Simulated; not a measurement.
The system is NaCrO2.

```
CELL_PARAMETERS angstrom
1.49540 0.86337 5.25411
-1.49540 0.86337 5.25411
0.00000 -1.72674 5.25411
ATOMIC_POSITIONS crystal
Cr 0.00000 0.00000 0.00000
Na 0.50000 0.50000 0.50000
O 0.73280 0.73280 0.73280
O 0.26720 0.26720 0.26720
```

The cell is a database's computed one.

Program: an electronic-structure code. Alike in all runs: task band structure; potentials or basis built-in PAW; spin collinear, ferromagnetic start; cell as given; k mesh 10 × 10 × 10; smearing fermi-dirac 0.05 eV.

Q: Order these runs on this cell by their band gap on the k mesh, lowest first.
A. level LDA; cutoff (eV) 420
B. level PBEsol; cutoff (eV) 420
C. level r2SCAN; cutoff (eV) 500

A: A (0.86 eV), B (1.18 eV), C (2.47 eV).

Caveats: a cell with one magnetic atom can't hold antiferromagnetic order, which such compounds often take; the magnetic or orbital state may not be the lowest (some runs).

Wall time of the runs with 4 atoms in the input: PBEsol band structure, 12 s; LDA band structure, 17 s; r2SCAN band structure, 29 s. They ran on 2 threads of Intel Xeon at 2.7 GHz. This isn't a like-for-like benchmark. The hosts were shared, and the program was a development build.
